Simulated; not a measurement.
# CuO (Tenorite) under changes of volume

One of the cells (10.135 Å³/atom); the others are scaled copies at fixed shape and fractional positions:

```xyz
4
Lattice="2.3418 -1.7113 0.0000 2.3418 1.7113 0.0000 -0.8500 0.0000 5.0579" Properties=species:S:1:pos:R:3 pbc="T T T"
Cu    0.7459   -0.8557    2.5289
Cu    1.1709    0.8557    0.0000
O     1.7043    0.2793    3.7934
O     2.1293   -0.2793    1.2645
```

```yaml
Program: an electronic-structure code
Functional: PBE
Potentials_or_basis: built-in PAW earlier set
Cutoff: 1050 eV
Density_cutoff: 4200 eV
k_mesh: 10 × 10 × 5
Occupations: fermi-dirac, width 0.05 eV
Spin: no spin polarisation
```

| volume (Å³/atom) | energy over the lowest point (meV/atom) | pressure (GPa) | largest force (eV/Å) |
| --- | --- | --- | --- |
| 9.527 | ? | ? | ? |
| 9.730 | 30.11 | 14.1 | 0.124 |
| 9.932 | 15.15 | 9.7 | 0.195 |
| 10.135 | 5.50 | 5.7 | 0.260 |
| 10.338 | 0.62 | 2.1 | 0.320 |
| 10.540 | 0.00 | -1.0 | 0.375 |
| 10.743 | 3.20 | -3.9 | 0.425 |

Question: What does the run at 9.527 Å³/atom give?

Answer: Energy over the lowest point 51.01 meV/atom; pressure 19.1 GPa; largest force 0.047 eV/Å.

Worked out: A Birch-Murnaghan fit of order 3 (a polynomial in V^(-2/3)) to the other rows has its minimum at 10.47 Å³/atom with B0 = V·E''(V) = 161 GPa and B' = 4.9 at fixed shape and positions, which overstates the stiffness. It gives 51.14 meV/atom at 9.527 Å³/atom, against the run's 51.01, and -dE/dV = 19.2 GPa, against 19.1.

Energies are extrapolated to zero smearing.

Caveats: the run has no spin polarisation.

Run times: 7 timed runs behind this (PBE single point; inputs of 4 atoms) needed 5.4 to 6 s of wall time each (median 5.6 s), on 2 threads of AMD EPYC 9R45 (Zen 5). Launch command: `dft run input.yaml --threads 2 --pin off --max-ram 5120MiB --backend cpu --events-out ev --progress --plain --runs-dir out`. The hosts were shared, and the program was a development build.
